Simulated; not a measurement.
## Relativistic treatment of ZnPd

```xyz
2
Lattice="2.8991 0.0000 0.0000 0.0000 2.8991 0.0000 0.0000 0.0000 3.3460" Properties=species:S:1:pos:R:3 pbc="T T T"
Zn    1.4496    1.4496    1.6730
Pd    0.0000    0.0000    0.0000
```

Atoms are numbered in the order listed.

The cell is COD entry 1538775, as deposited and not checked against the literature; nothing was relaxed.

Spin polarisation is left out, and whether a magnetic state lies lower isn't shown here.

One fixed cell is solved with PBE by full-potential LAPW under different relativistic treatments. Pressure is positive in compression.

Settings: a Γ-centred 14×14×12 k mesh, Fermi–Dirac smearing of 0.08 eV, basis error target 1 meV/atom, no spin polarisation.

```
                 setting  P (GPa)  lowest level at Γ above −25 eV, from the valence-band top or, without a gap, the Fermi level (eV)
     scalar-relativistic     3.84                                                                                              -9.47
        non-relativistic     9.98                                                                                              -9.11
with spin–orbit coupling     3.81                                                                                              -9.48
```

Cost: 3 timed runs behind this (inputs of 2 atoms) took 32 s to 5 min of wall time each, on one thread (processor not recorded). The program was a development build.
